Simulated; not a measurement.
The system is YbI2.

```
Yb I
1.0
     4.49570    0.00000    0.00000
    -2.24785    3.89339    0.00000
     0.00000    0.00000    7.69703
Yb I
1 2
Direct
  0.00000 0.00000 0.00000
  0.66667 0.33333 0.23088
  0.33333 0.66667 0.76912
```

The cell comes from a database or a generator and needn't be the stable form of this composition.

Base run:

- Program: an electronic-structure code
- Functional: r2SCAN
- Potentials or basis: built-in PAW
- Cutoff: 500 eV
- Density cutoff: 2000 eV
- k mesh: 4 × 4 × 2
- Occupations: fermi-dirac, width 0.05 eV
- Spin: collinear spin, ferromagnetic start
- Starting moments: [1.0, 0.0, 0.0] μB

Its results: band gap on the k mesh 1.06 eV, indirect (least direct gap 1.10 eV); pressure -0.3 GPa; net moment 0.00 μB per cell; largest force 0.023 eV/Å.

After a change of settings the same cell gave: band gap on the k mesh 0.85 eV, indirect (least direct gap 0.89 eV); pressure -1.2 GPa; net moment 0.00 μB per cell; largest force 0.187 eV/Å. Which change was it?
A. functional from r2SCAN to LDA; cutoff from 500 eV to 420 eV; density cutoff from 2000 eV to 1680 eV
B. functional from r2SCAN to LDA; cutoff from 500 eV to 420 eV; density cutoff from 2000 eV to 1680 eV; k mesh from 4 × 4 × 2 to 7 × 7 × 4
C. k mesh from 4 × 4 × 2 to 7 × 7 × 4
D. functional from r2SCAN to PBEsol; cutoff from 500 eV to 420 eV; density cutoff from 2000 eV to 1680 eV

D.

r2SCAN gives the wider gap, since meta-GGAs in the generalised Kohn-Sham scheme recover part of the derivative discontinuity.

Caveats: spin-orbit coupling is left out, which moves the levels of the heavy elements; without U or exact exchange the f levels are misplaced, which can shift volumes; the PAW data sets come from PBE, with cores solved anew for the run's functional, which leaves a small shift of forces and pressure; the density of states is complete only up to the lowest level of the last band computed; the magnetic or orbital state may not be the lowest (some runs); this functional lacks dispersion, which binds the layers, so the pressure and a relaxed spacing across them are unreliable (some runs).

Not every run made on this cell is shown here.

Timing: 6 timed runs behind this (inputs of 3 atoms) took 6.8 to 87 s of wall time each (median 16 s), on 2 threads of various Arm Neoverse and Intel Xeon processors. Of these: PBEsol band structure, 14 s; LDA band structure, 45 s; r2SCAN band structure, 87 s. Launch command: `dft run input.yaml --threads 2 --pin off --max-ram 5632MiB --backend cpu --events-out ev --progress --plain --runs-dir out`. Each time covers all that its run computed. The hosts were shared, and the program was a development build.
